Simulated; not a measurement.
Below is the output of a Python script on the program's Python interface that makes a projected density of states of SnS, space group Cmcm. Write a script that gives it. Use: PBEsol, PAW, the default cutoff (420 eV here), 5×5×5 k-points, fixed occupations.

```cif
data_structure
_symmetry_space_group_name_H-M 'P 1'
_symmetry_Int_Tables_number 1
_cell_length_a 6.1032
_cell_length_b 6.1032
_cell_length_c 4.1770
_cell_angle_alpha 90.000
_cell_angle_beta 90.000
_cell_angle_gamma 140.268
_cell_volume 99.45
loop_
_atom_site_label
_atom_site_type_symbol
_atom_site_fract_x
_atom_site_fract_y
_atom_site_fract_z
_atom_site_occupancy
Sn1 Sn 0.88000 0.12000 0.25000 1
Sn2 Sn 0.12000 0.88000 0.75000 1
S1 S 0.65100 0.34900 0.25000 1
S2 S 0.34900 0.65100 0.75000 1
```

```console
$ python run_pdos.py
DeckWarning: basis.ecutwfc = 420 eV, auto-derived from the records' recommended cutoffs: set by Sn (normal level)
states by shell in windows of E - E_F (eV): [(-8, -4), (-4, 0), (0, 6)]
Sn 5S       2.465    0.910    0.350
Sn 5P       0.534    2.363    7.302
Sn 4D       0.003    0.016    0.004
S 3S        0.294    0.125    0.371
S 3P        1.517    7.578    2.402
centre of Sn 5S: -5.18 eV
centre of Sn 5P: -2.98 eV
centre of S 3P: -2.70 eV
```
(Warnings from the package without file and line.)

The script that was run (others could print the same):

The script, `run_pdos.py`:
```python
"""Projected density of states of SnS."""

import dft as az
import numpy as np


def main() -> None:
    cell = (
        az.Lattice.from_parameters(4.148, 11.48, 4.177, alpha=90, beta=90, gamma=90)
        .space_group(63, hermann_mauguin="Cmcm")
        .atom("Sn", [0.5, 0.62, 0.25])
        .atom("S", [0.5, 0.849, 0.25])
        .primitive()
    )

    setup = (
        cell.calculation()
        .functional("PBEsol")
        .kpoints(mesh=(5, 5, 5))
        .occupations("fixed")
        .scf(extra_bands=14)
        .density_of_states(projected=True, method="smearing", broadening_width=0.15, energy_step=0.1)
    )
    outcome = setup.run(threads=1)
    summary = outcome.report

    dos = outcome.density_of_states()
    energy = np.asarray(dos.energies_ev) - dos.fermi_ev
    curves = {}
    for site in outcome.projected_density_of_states().sites:
        for shell in site.shells:
            weight = sum(np.sum(curve.g_bin_mean_per_ev, axis=0) for curve in shell.curves)
            name = f"{site.species} {shell.label}"
            curves[name] = curves.get(name, 0) + weight

    step = energy[1] - energy[0]
    windows = [(-8, -4), (-4, 0), (0, 6)]
    print("states by shell in windows of E - E_F (eV):", windows)
    for name, g in curves.items():
        print(f"{name:8s}", " ".join(f"{step * g[(energy >= a) & (energy < b)].sum():8.3f}" for a, b in windows))
    filled = (energy < 0) & (energy > -8)
    for name, g in curves.items():
        if g[filled].sum() * step > 0.5:
            print(f"centre of {name}: {np.average(energy[filled], weights=g[filled]):.2f} eV")


if __name__ == "__main__":
    main()
```

Along an axis with an odd division the mesh misses the point at one half; a gap read on a finite mesh is an upper bound on this functional's gap. Semilocal gaps usually lie well under measured ones. The Fermi level of a run with fixed occupations marks the highest occupied state on its mesh, not mid-gap. Of the deposited cell: it was measured well above room temperature. This is a high-temperature or high-pressure form, not the ambient phase. The crystal has a gap of about 0.94 eV on the mesh; any density of states at or just above the Fermi level is the tail of the broadening. The starting cell is as deposited in a crystallographic database; the results hold for this polymorph, which needn't be the stable one. Curves are summed over the cell's atoms. Only shells that the potentials hold have channels, so projections don't add up to the total, least of all where a shell is missing (p of most metals); heights and places of peaks move with the mesh. The density of states is complete only as far up as bands were computed. A band centre counts only the states inside the window taken. It ran for 2.2 s on 1 thread of AMD EPYC 9R45 96-Core Processor (Zen 5), on a shared host, peak memory 0.47 GiB.
